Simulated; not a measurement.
# CsCaF3: a trigonal deformation path

An exercise on one series of results from a longer session: the logs are not shown, and one member is left open.

Program: an electronic-structure code. Level of theory: DFT PBEsol, scalar-relativistic, plane waves, PAW. These are calculated values, not measurements.

## The system as given

The structure is cubic, space group Pm-3m (No. 221). Conventional cell: a = 4.521 Å, b = 4.521 Å, c = 4.521 Å, α = 90.00°, β = 90.00°, γ = 90.00°. Cs (site symmetry m-3m) is surrounded by 12 F at 3.20 Å. Ca (site symmetry m-3m) is surrounded by 6 F at 2.26 Å. F (site symmetry 4/mmm) has 2 Ca at 2.26 Å and 4 Cs at 3.20 Å as nearest neighbours.

As a file:

```
Cs Ca F
1.0
     4.52053    0.00000    0.00000
     0.00000    4.52053    0.00000
     0.00000    0.00000    4.52053
Cs Ca F
1 1 3
Direct
  0.00000 0.00000 0.00000
  0.50000 0.50000 0.50000
  0.00000 0.50000 0.50000
  0.50000 0.00000 0.50000
  0.50000 0.50000 0.00000
```

It goes back to an entry of the Materials Project, which need not be the stable form.

The cell is taken as given, not relaxed at this level.

Set-up of the first run:

At fixed volume and fractional coordinates, lengths along (0.577, 0.577, 0.577) are scaled against those across it; ρ is that ratio over its starting value.

Input file input.yaml:

```yaml
crystal:
  lattice:
    - [4.7462601678, -0.9492520336, -0.9492520336]
    - [-0.9492520336, 4.7462601678, -0.9492520336]
    - [-0.9492520336, -0.9492520336, 4.7462601678]
  atoms:
    - { symbol: Cs, position: [0.0, 0.0, 0.0] }
    - { symbol: Ca, position: [0.5, 0.5, 0.5] }
    - { symbol: F, position: [0.0, 0.5, 0.5] }
    - { symbol: F, position: [0.5, 0.0, 0.5] }
    - { symbol: F, position: [0.5, 0.5, 0.0] }
basis:
  ecutwfc: 420
kpoints:
  mp_grid: { grid: [6, 6, 6] }
hamiltonian:
  xc: pbesol
scf:
  occupations: { method: gaussian, width: 0.05 }
output:
  forces: true
  stress: true
  eigenvalues: true
```

Among the steps run: ρ = 0.500; ρ = 2.000; ρ = 0.710; At ρ = 1.410; ρ = 0.600; At ρ = 0.850; Point ρ = 1.200.

One table of the session follows, with a row left open; its other results are not shown here.

The scan, with free energies counted from the undisturbed cell:

| ρ | ΔE (meV/atom) | pressure (GPa) | gap on the mesh (eV) |
| --- | --- | --- | --- |
| 0.500 | 1155.0 | 7.0 | 3.81 |
| 0.600 | 527.4 | 1.1 | 5.37 |
| 0.710 | 219.4 | -0.5 | 6.27 |
| 0.850 | ? | ? | ? |
| 1.000 | 0.0 | -0.9 | 6.98 |
| 1.200 | 58.6 | -0.7 | 6.52 |
| 1.410 | 212.8 | 0.0 | 5.47 |
| 2.000 | 1011.1 | 7.3 | 1.52 |

Estimate the missing values for ρ = 0.850.

Worked estimate for «ΔE (meV/atom)». A straight line through the neighbours (0.710, 219.4) and (1.000, 0.0) gives 219.4 + (0.0 − 219.4) × (0.850 − 0.710) / (1.000 − 0.710) = 113.5; a parabola fitted to 4 rows on both sides gives 57.9.

The run gave: ΔE (meV/atom): 47.7; pressure (GPa): -0.8; gap on the mesh (eV): 6.65. In «ΔE (meV/atom)» the line misses by +65.8 and the parabola by +10.2.

Cost: 7 of the runs behind this (PBEsol single point; inputs of 5 atoms) took 4.4 to 7 s of wall time each (median 5.2 s), on one thread (processor not recorded). The program was a development build.
